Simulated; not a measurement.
## NbRh: equation of state with r2SCAN

The system is NbRh.

```
CELL_PARAMETERS angstrom
2.84200 0.00000 0.00000
0.00000 2.84200 0.00000
0.00000 0.00000 3.80900
ATOMIC_POSITIONS crystal
Rh 0.50000 0.50000 0.50000
Nb 0.00000 0.00000 0.00000
```

- Program: an electronic-structure code
- Task: equation of state
- Functional: r2SCAN
- Potentials or basis: all-electron LAPW, scalar-relativistic
- Basis error allowed: 0.001 eV/atom
- k mesh: 9 × 9 × 7
- Occupations: fermi-dirac, width 0.05 eV
- Spin: no spin polarisation

```json
{"Equilibrium volume": "15.62 Å³/atom", "Bulk modulus at fixed shape and positions": "235 GPa", "Pressure derivative of the bulk modulus": "4.4"}
```

Energy against volume, from the lowest point:
```
volume (Å³/atom)  energy (meV/atom)
          14.460              71.99
          14.767              37.23
          15.075              14.44
          15.383               2.39
          15.690               0.00
          15.998               6.31
          16.306              20.43
```

All runs of the series together: 2.6 min on 1 thread of AMD EPYC 7R43 64-Core Processor (Zen 3), with other jobs on the host.

Caveat: the cell was scaled at fixed shape and fractional positions, which overstates the stiffness of a crystal with free parameters, most of all of layers and chains.
